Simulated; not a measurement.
# Debugging a calculation of YOF

Intended: YOF, PBE, plane waves and PAW. The input:

```yaml
crystal:
  lattice:
    - [3.83226895, 0.0, 0.0]
    - [0.0, 3.83226895, 0.0]
    - [0.0, 0.0, 5.44665878]
  atoms:
    - { symbol: "Y", position: [0.5, 0.0, 0.71147552] }
    - { symbol: "Y", position: [0.0, 0.5, 0.28852448] }
    - { symbol: O, position: [0.0, 0.0, 0.5] }
    - { symbol: O, position: [0.5, 0.5, 0.5] }
    - { symbol: F, position: [0.5, 0.5, 0.0] }
    - { symbol: F, position: [0.0, 0.0, 0.0] }
basis:
  ecutwfc: 420
kpoints:
  mp_grid: { grid: [6, 6, 4] }
hamiltonian:
  xc: pbe
scf:
  occupations: { method: gaussian, width: 0.02 }
  max_iter: 2
  convergence: { accept_max_iter: true }
  initial_density: { chi_scale: 0, normalization: atom }
output:
  forces: true
  stress: true
  eigenvalues: true
```

Command:

```bash
dft run input.yaml --threads 1 --pin off --max-ram 2560MiB --backend cpu --events-out ev --progress --plain --runs-dir out
```

Output, shortened (HF is the Harris–Foulkes energy, dr2 the density residual in eV):

```text
Warning: output.stress: scf.convergence.accept_max_iter lets an SCF close with its threshold on dr2 unmet. What such a close leaves in the stress no threshold then bounds, and a free energy that looks settled does not show it. To mend it, remove scf.convergence.accept_max_iter
Pseudopotential: Y, paw, valence charge 11, recommended cutoff 420 eV (normal)
Pseudopotential: O, paw, valence charge 6, recommended cutoff 420 eV (normal)
Pseudopotential: F, paw, valence charge 7, recommended cutoff 420 eV (normal)
Crystal: 6 atoms, lattice volume = 79.991 Å³
Basis set: ecut = 420 eV, 1539 PW (Γ), exchange–correlation on 54×54×80 points (8 copies of the dense FFT grid, shifted against one another)
Bands: 30, of which v1, the nominal top of the filled ones, is band 24 counted from 1 (23 counted from 0)
Symmetry: 16 space group operations
Space group: P4/nmm (ITA 129), of the structure as read, at distance tolerance 4.3e-5 Å
k-points: 30 of 144
Initial density: superposition of atomic densities
SCF iter   1: HF=-10467.952201 eV  Δρ=1.56e-1  dr2=2.21e1
SCF iter   2: F=-10461.429334 eV  HF=-10461.847250 eV  Δρ=5.84e-2  dr2=1.26e0
stopped at the declared iteration budget: scf.max_iter = 2 spent with dr2 = 1.3e0 eV against the standard gate 1.0e-7 eV (scf.convergence.accept_max_iter; the run is reported unconverged — every observable carries the unconverged density's error)
SCF 1 stopped at its iteration budget after 2 iterations (unconverged): F = -10461.429334 eV  dr2 = 1.26e0
SCF stopped at the declared iteration budget after 2 iterations (unconverged)
Free energy (F): -10461.429334 eV
E sigma→0 (E₀):  -10461.429334 eV
Fermi energy:    10.535060 eV
--- Forces (eV/Å), atoms counted from 1 ---
  atom   1  Y      0.00000000     0.00000000     0.42717850
  atom   2  Y     -0.00000000     0.00000000    -0.42717850
  atom   3  O      0.00000000     0.00000000    -0.00000000
  atom   4  O     -0.00000000     0.00000000     0.00000000
  atom   5  F      0.00000000     0.00000000     0.00000000
  atom   6  F     -0.00000000     0.00000000    -0.00000000
--- Stress (GPa, compression-positive) ---
        4.387205       0.000000       0.000000
        0.000000       4.387205       0.000000
        0.000000       0.000000       3.458772
  P = ⅓ Tr σ = 4.0777 GPa (40.777 kbar)
```

Question: Name the fault and the cure.

Answer: The fault is an unconverged density accepted at the iteration limit. The numbers come from a density that isn't self-consistent. The cure is a higher limit and no acceptance.

Mended input, as a difference (which also takes the starting density of the reference run):

```diff
 scf:
-  max_iter: 2
-  convergence: { accept_max_iter: true }
-  initial_density: { chi_scale: 0, normalization: atom }
```

Result of the mended run: a largest force of 0.070 eV/Å, a pressure of 3.02 GPa.

The mended run took 3.4 s on 1 thread of Intel(R) Xeon(R) Platinum 8488C (Sapphire Rapids), on a shared host, peak memory 0.42 GiB.